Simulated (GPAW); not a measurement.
# NiPt3 (Pm-3m) in GPAW: further runs

One crystal, NiPt3, is run at these levels: PBEsol; tasks: band structure.

All numbers are computed with GPAW 26.7.0; they aren't measurements. Logs are shortened: lines on timing, memory, paths and dates and some standing lists are left out, and cuts for length are marked. The log counts tension as positive stress, the text compression.

## (1) The structure

Symmetry: Pm-3m, No. 221, cubic system. The conventional cell has a = 3.855 Å, b = 3.855 Å, c = 3.855 Å, α = 90.00°, β = 90.00°, γ = 90.00°. Pt (site symmetry 4/mmm) is surrounded by 8 Pt at 2.73 Å and 4 Ni at 2.73 Å. Around Ni (site symmetry m-3m) lie 12 Pt at 2.73 Å.

The cell comes from a database or a generator and needn't be the stable form of this composition.

## (2) Band structure, PBEsol, collinear spin, ferromagnetic start

Input file run.py:

```python
from ase import Atoms
from ase.dft.bandgap import bandgap
from ase.io import write
from ase.units import GPa
from gpaw import GPAW, PW, setup_paths

setup_paths.insert(0, '.')

atoms = Atoms(['Pt', 'Pt', 'Pt', 'Ni'],
              cell=[[3.8550366, 0.0, 0.0],
                    [0.0, 3.8550366, 0.0],
                    [0.0, 0.0, 3.8550366]],
              scaled_positions=[[0.5, 0.5, 0.0],
                                [0.5, 0.0, 0.5],
                                [0.0, 0.5, 0.5],
                                [0.0, 0.0, 0.0]],
              pbc=True)
atoms.set_initial_magnetic_moments([0.0, 0.0, 0.0, 1.0])

calc = GPAW(mode=PW(600),
            xc='PBEsol',
            kpts={'size': (7, 7, 7), 'gamma': True},
            occupations={'name': 'fermi-dirac', 'width': 0.05},
            nbands=54,
            convergence={'density': 1e-05, 'energy': 1e-05},
            maxiter=150,
            txt='gpaw.txt')
atoms.calc = calc
energy = atoms.get_potential_energy()
forces = atoms.get_forces()
stress = atoms.get_stress()
calc.write('gs.gpw')
write('result.traj', atoms)
print(f'Energy: {energy:.6f} eV')
print('Forces (eV/A):')
print(forces.round(4))
print('Stress (GPa):', (stress / GPa).round(3))
print('Moments:', calc.get_magnetic_moments().round(3))
print('Fermi level:', round(calc.get_fermi_level(), 4), 'eV')
print(f'Gap: {bandgap(calc)[0]:.4f} eV, direct: {bandgap(calc, direct=True)[0]:.4f} eV')

path = atoms.cell.bandpath('GXMGRX,MR', npoints=100, eps=1e-4)
bs_calc = calc.fixed_density(kpts=path, symmetry='off', nbands=73,
                             convergence={'bands': 'CBM+6.0', 'eigenstates': 1e-6}, txt='bands.txt')
bs = bs_calc.band_structure()
bs.write('bs.json')
print(f'Gap on the path: {bandgap(bs_calc)[0]:.4f} eV')
```

Potentials or basis: PAW data sets generated in the run's folder for this functional, pw.

On the command line:

```sh
gpaw-setup -f PBEsol Ni Pt
OMP_NUM_THREADS=1 python run.py
```

gpaw.txt:

```text
__  _  _
 | _ |_)|_||  |
 |__||  | ||/\| - 26.7.0

Input parameters:
  mode=PW(ecut=600.0),
  convergence={'density': 1e-05, 'energy': 1e-05},
  kpts=MonkhorstPack(size=(7, 7, 7), gamma=True),
  maxiter=150,
  nbands=54,
  occupations=Occupations(name='fermi-dirac', width=0.05),
  xc=XC(name='PBEsol')

Diagonalizing LCAO Hamiltonian
Converting LCAO to pw mode
   .--------.
  /|        |
 * |        |
 |Pt        |
 | | Pt     |
 | .--------.
 |/    Pt  /
 Ni-------*

Atoms  # Å, Bohr magnetons
|   | symbol |        x |        y |        z |    initial magnetic moments |
|---|--------|----------|----------|----------|-----------------------------|
| 0 |     Pt | 1.927518 | 1.927518 | 0.000000 | ( 0.0000,  0.0000,  0.0000) |
| 1 |     Pt | 1.927518 | 0.000000 | 1.927518 | ( 0.0000,  0.0000,  0.0000) |
| 2 |     Pt | 0.000000 | 1.927518 | 1.927518 | ( 0.0000,  0.0000,  0.0000) |
| 3 |     Ni | 0.000000 | 0.000000 | 0.000000 | ( 0.0000,  0.0000,  1.0000) |

Unit cell  # Å
| periodic |        x |        y |        z |  lengths |    angles |
|----------|----------|----------|----------|----------|-----------|
|      yes | 3.855037 | 0.000000 | 0.000000 | 3.855037 | 90.000000 |
|      yes | 0.000000 | 3.855037 | 0.000000 | 3.855037 | 90.000000 |
|      yes | 0.000000 | 0.000000 | 3.855037 | 3.855037 | 90.000000 |

Number of symmetries: 48
Symmetry operations  # r_c * U_cc + t_c -> r_c
|    | kind |            matrix            |
|----|------|------------------------------|
|  0 |  E   |  1, 0, 0,  0, 1, 0,  0, 0, 1 |
|  1 |  σ   |  1, 0, 0,  0, 1, 0,  0, 0,-1 |
|  2 |  σ   |  1, 0, 0,  0, 0, 1,  0, 1, 0 |
|  3 |  C4  |  1, 0, 0,  0, 0, 1,  0,-1, 0 |
|  4 |  C4  |  1, 0, 0,  0, 0,-1,  0, 1, 0 |
|  5 |  σ   |  1, 0, 0,  0, 0,-1,  0,-1, 0 |
|  6 |  σ   |  1, 0, 0,  0,-1, 0,  0, 0, 1 |
|  7 |  C2  |  1, 0, 0,  0,-1, 0,  0, 0,-1 |
|  8 |  σ   |  0, 1, 0,  1, 0, 0,  0, 0, 1 |
|  9 |  C2  |  0, 1, 0,  1, 0, 0,  0, 0,-1 |
| 10 |  C3  |  0, 1, 0,  0, 0, 1,  1, 0, 0 |
| 11 |  S6  |  0, 1, 0,  0, 0, 1, -1, 0, 0 |
| 12 |  S6  |  0, 1, 0,  0, 0,-1,  1, 0, 0 |
| 13 |  C3  |  0, 1, 0,  0, 0,-1, -1, 0, 0 |
| 14 |  C4  |  0, 1, 0, -1, 0, 0,  0, 0, 1 |
| 15 |  S4  |  0, 1, 0, -1, 0, 0,  0, 0,-1 |
| 16 |  C3  |  0, 0, 1,  1, 0, 0,  0, 1, 0 |
| 17 |  S6  |  0, 0, 1,  1, 0, 0,  0,-1, 0 |
| 18 |  σ   |  0, 0, 1,  0, 1, 0,  1, 0, 0 |
| 19 |  C4  |  0, 0, 1,  0, 1, 0, -1, 0, 0 |
| 20 |  C2  |  0, 0, 1,  0,-1, 0,  1, 0, 0 |
| 21 |  S4  |  0, 0, 1,  0,-1, 0, -1, 0, 0 |
| 22 |  S6  |  0, 0, 1, -1, 0, 0,  0, 1, 0 |
| 23 |  C3  |  0, 0, 1, -1, 0, 0,  0,-1, 0 |
| 24 |  S6  |  0, 0,-1,  1, 0, 0,  0, 1, 0 |
| 25 |  C3  |  0, 0,-1,  1, 0, 0,  0,-1, 0 |
| 26 |  C4  |  0, 0,-1,  0, 1, 0,  1, 0, 0 |
| 27 |  σ   |  0, 0,-1,  0, 1, 0, -1, 0, 0 |
| 28 |  S4  |  0, 0,-1,  0,-1, 0,  1, 0, 0 |
| 29 |  C2  |  0, 0,-1,  0,-1, 0, -1, 0, 0 |
[... 118 lines left out ...]
eigensolver:
  PPCG
  Converge bands: occupied
  niter=2

density mixing:
  MSR1-Mixer
  Pratt-step length: 0.05
  Maximum mixing coefficient: 0.75
  Old densities: 10
  SVD Regularization: 0.005
  Good broyden scale: 1.0
  Trust region scale: 1.0
  Backstep threshold: 4.0
  History deletion threshold: 6.0
  Fourier metric: weight=20.0, sigma=0.015

occupation numbers:
  Fermi-Dirac:
    width: 0.0500  # eV

poisson solver:
  ecut: 4800.0  # eV

xc functional:
  name: PBEsol with 2 nearest neighbor stencil

convergence criteria:
- Maximum integral of absolute [dens]ity change: 1e-05 electrons / valence electron
- Maximum [total energy] change in last 3 cyles: 1e-05 eV / valence electron
- Maximum integral of absolute [eigenst]ate change: 4e-08 eV^2 / valence electron
maximum number of iterations: 150

SCF iterations
|iter     | |      energy | eigst |  dens |  magmom |
|---------|-|-------------|-------|-------|---------|
|iter:   1| |  -35.445151 | +0.48 |       |  +1.0004|
|iter:   2| |  -32.531166 | -1.56 | -0.99 |  +0.9535|
|iter:   3| |  -31.200032 | -1.76 | -1.07 |  +0.8029|
|iter:   4| |  -31.491076 | -1.97 | -1.19 |  +0.9348|
|iter:   5| |  -30.069706 | -2.47 | -1.26 |  +0.8463|
|iter:   6| |  -30.049094 | -3.61 | -1.84 |  +0.8373|
|iter:   7| |  -30.052715 | -3.14 | -2.16 |  +0.8803|
|iter:   8| |  -30.053456 | -4.18 | -2.64 |  +0.8981|
|iter:   9| |  -30.053694 | -5.12 | -3.05 |  +0.9178|
|iter:  10| |  -30.053715c| -5.79 | -3.47 |  +0.9314|
|iter:  11| |  -30.053698c| -7.33 | -4.04 |  +0.9331|
|iter:  12| |  -30.053692c| -7.88c| -4.50 |  +0.9342|
|iter:  13| |  -30.053695c| -7.79c| -4.62 |  +0.9347|
|iter:  14| |  -30.053693c| -8.43c| -5.07c|  +0.9347|

Converged in 14 steps
Energy contributions relative to reference atoms: (reference = -1542039.361834)

Energy contributions:
  Kinetic:         -24.252634
  Coulomb:          19.137878
  Zero:             -1.586072
  External:          0.000000
  Xc:              -23.327804
  Entropy:          -0.050122
  Spinorbit:         0.000000
  ----------------------------
  Free energy:     -30.078754
  Extrapolated:    -30.053693

dipole moment: (-21.060571, -21.060571, -21.060571)  # |e|*Ang

Total magnetic moment: (0.000000, 0.000000, 0.934666)

Local magnetic moments
|        x |        y |        z |
|----------|----------|----------|
| 0.000000 | 0.000000 | 0.112173 |  # Pt   0
| 0.000000 | 0.000000 | 0.112173 |  # Pt   1
| 0.000000 | 0.000000 | 0.112173 |  # Pt   2
| 0.000000 | 0.000000 | 0.646234 |  # Ni   3

Fermi level: 10.967
Eigenvalues  # (at kpt = [0.000, 0.000, 0.000])
| band index |      eig [eV] | occ [0-1] |      eig [eV] | occ [0-1] |
|------------|---------------|-----------|---------------|-----------|
|          0 |       -52.619 |     1.000 |       -51.862 |     1.000 |
|        ... |               |           |               |           |
|         19 |         7.820 |     1.000 |         8.067 |     1.000 |
|         20 |         7.820 |     1.000 |         8.067 |     1.000 |
|         21 |         7.820 |     1.000 |         8.067 |     1.000 |
|         22 |         9.557 |     1.000 |         9.791 |     1.000 |
|         23 |         9.557 |     1.000 |         9.791 |     1.000 |
|         24 |        10.639 |     0.999 |        10.969 |     0.493 |
|         25 |        10.639 |     0.999 |        10.969 |     0.493 |
|         26 |        10.688 |     0.996 |        11.262 |     0.003 |
|         27 |        10.688 |     0.996 |        11.265 |     0.003 |
|         28 |        10.688 |     0.996 |        11.265 |     0.003 |
|         29 |        11.195 |     0.010 |        11.265 |     0.003 |
|         30 |        11.634 |     0.000 |        11.715 |     0.000 |
|         31 |        11.634 |     0.000 |        11.715 |     0.000 |
|         32 |        11.634 |     0.000 |        11.715 |     0.000 |
|         33 |        12.798 |     0.000 |        12.801 |     0.000 |
|        ... |               |           |               |           |
|         53 |        32.546 |     0.000 |        32.635 |     0.000 |

No gap
No difference between direct/indirect transitions

Forces  # eV/Ang
|        x |       y |       z |
|----------|---------|---------|
|  0.00000 | 0.00000 | 0.00000 |  # Pt   0
|  0.00000 | 0.00000 | 0.00000 |  # Pt   1
|  0.00000 | 0.00000 | 0.00000 |  # Pt   2
| -0.00000 | 0.00000 | 0.00000 |  # Ni   3

Stress tensor  # eV/Ang^3
|        x |        y |        z |
|----------|----------|----------|
| 0.036748 | 0.000000 | 0.000000 |
| 0.000000 | 0.036748 | 0.000000 |
| 0.000000 | 0.000000 | 0.036748 |

# Writing to gs.gpw (mode='')
```

stdout:

```text
Energy: -30.053693 eV
Forces (eV/A):
[[ 0.  0.  0.]
 [ 0.  0.  0.]
 [ 0.  0.  0.]
 [-0.  0.  0.]]
Stress (GPa): [5.888 5.888 5.888 0.    0.    0.   ]
Moments: [0.112 0.112 0.112 0.646]
Fermi level: 10.9671 eV
Gap: 0.0000 eV, direct: 0.0000 eV
Gap on the path: 0.0000 eV
```

bands.txt:

```text
Diagonalizing LCAO Hamiltonian
Converting LCAO to pw mode
convergence criteria:
- Maximum integral of absolute [eigenst]ate change: 1e-06 eV^2 / valence electron
maximum number of iterations: 150

SCF iterations
|iter     | |      energy | eigst |  dens |  magmom |
[... 106 lines left out ...]
         [0.5       , 0.5       , 0.19230769],
         [0.5       , 0.5       , 0.23076923],
         [0.5       , 0.5       , 0.26923077],
         [0.5       , 0.5       , 0.30769231],
         [0.5       , 0.5       , 0.34615385],
         [0.5       , 0.5       , 0.38461538],
         [0.5       , 0.5       , 0.42307692],
         [0.5       , 0.5       , 0.46153846],
         [0.5       , 0.5       , 0.5       ]])),
  maxiter=150,
  nbands=73,
  occupations=Occupations(name='fermi-dirac', width=0.05),
  symmetry=Symmetry(point_group=False, time_reversal=False),
  xc=XC(name='PBEsol')
```

Run time: 6.9 min. Hardware: 1 thread of Intel Xeon Platinum 8259CL at 2.50GHz (Skylake/Cascade Lake), shared host; peak memory 0.78 GiB.

What came out:

```yaml
Free_energy: -30.0788 eV
Pressure: -5.9 GPa
Band_gap_along_the_path: none (metal or under the smearing width)
Net_moment: 0.93 μB per cell
Site_moments: Pt +0.11; Ni +0.65 μB
```

Levels at the corners of the path, in eV from the Fermi level:
Spin up:
```tsv
point	band 28	band 29	band 30	band 31	band 32	band 33	band 34	band 35	band 36	band 37
Γ	-0.28	-0.28	0.23	0.67	0.67	0.67	1.83	1.83	1.83	8.86
X	-1.68	-1.68	-1.46	-0.93	-0.73	-0.30	0.67	7.22	7.74	7.74
M	-1.74	-1.58	-1.49	-1.49	-1.47	0.58	1.43	2.14	2.14	10.17
Γ	-0.28	-0.28	0.23	0.67	0.67	0.67	1.83	1.83	1.83	8.86
R	-0.49	-0.49	-0.49	-0.40	-0.30	-0.30	0.21	0.21	0.21	5.61
X	-1.68	-1.68	-1.46	-0.93	-0.73	-0.30	0.67	7.22	7.74	7.74
M	-1.74	-1.58	-1.49	-1.49	-1.47	0.58	1.43	2.14	2.14	10.17
R	-0.49	-0.49	-0.49	-0.40	-0.30	-0.30	0.21	0.21	0.21	5.61
```
Spin down:
```csv
point,band 30,band 31,band 32,band 33,band 34,band 35
Γ,0.30,0.75,0.75,0.75,1.83,1.83
X,-0.98,-0.66,-0.48,0.29,0.75,7.33
M,-1.06,-0.87,-0.87,1.08,1.68,2.20
Γ,0.30,0.75,0.75,0.75,1.83,1.83
R,0.04,0.04,0.08,0.08,0.29,0.29
X,-0.98,-0.66,-0.48,0.29,0.75,7.33
M,-1.06,-0.87,-0.87,1.08,1.68,2.20
R,0.04,0.04,0.08,0.08,0.29,0.29
```

Caveat: the stock nickel data set gives pressures a few GPa off other programs; spin-orbit coupling is left out, which moves the levels of the heavy elements.

## (3) Band structure, PBEsol, collinear spin, ferromagnetic start, spin-orbit coupling

run.py: that of step 2 with these lines changed.

```diff
@@ -1 +1,2 @@
+import numpy as np
 from ase import Atoms
@@ -5,2 +6,3 @@
 from gpaw import GPAW, PW, setup_paths
+from gpaw.spinorbit import soc_eigenstates
 
@@ -47 +49,7 @@
 print(f'Gap on the path: {bandgap(bs_calc)[0]:.4f} eV')
+
+soc = soc_eigenstates(bs_calc, theta=0, phi=0)
+np.savetxt('soc_bands.dat', soc.eigenvalues(), fmt='%.4f')
+mesh = soc_eigenstates('gs.gpw', theta=0, phi=0)
+np.savetxt('soc_mesh.dat', mesh.eigenvalues(), fmt='%.4f')
+print('Fermi level with spin-orbit coupling:', round(mesh.fermi_level, 4), 'eV')
```

Potentials or basis: PAW data sets generated in the run's folder for this functional, pw.

On the command line:

```sh
gpaw-setup -f PBEsol Ni Pt
OMP_NUM_THREADS=1 python run.py
```

It took 7 min on 1 thread of Intel Xeon Platinum 8259CL at 2.50GHz (Skylake/Cascade Lake), shared host; peak memory 0.99 GiB.

The run converged. Its results:

| Quantity | Value |
| --- | --- |
| Free energy | -30.0788 eV |
| Pressure | -5.9 GPa |
| Band gap along the path | none (metal or under the smearing width) |
| Net moment | 0.93 μB per cell |
| Site moments | Pt +0.11; Ni +0.65 μB |

Levels at the corners of the path, in eV from the Fermi level:
| point | band 62 | band 63 | band 64 | band 65 | band 66 | band 67 |
| --- | --- | --- | --- | --- | --- | --- |
| Γ | 0.62 | 1.03 | 1.04 | 1.05 | 1.07 | 1.55 |
| X | -0.59 | -0.55 | -0.52 | -0.27 | 0.26 | 0.64 |
| M | -1.12 | -0.92 | -0.89 | 0.58 | 1.07 | 1.49 |
| Γ | 0.62 | 1.03 | 1.04 | 1.05 | 1.07 | 1.55 |
| R | -0.09 | -0.09 | -0.02 | 0.05 | 0.07 | 0.18 |
| X | -0.59 | -0.55 | -0.52 | -0.27 | 0.26 | 0.64 |
| M | -1.12 | -0.92 | -0.89 | 0.58 | 1.07 | 1.49 |
| R | -0.09 | -0.09 | -0.02 | 0.05 | 0.07 | 0.18 |

Caveat: the stock nickel data set gives pressures a few GPa off other programs; spin-orbit coupling was added after a scalar SCF, so levels and gaps hold it while energy, forces, pressure and moments don't; this program's spin-orbit splittings come out too wide for heavy elements.
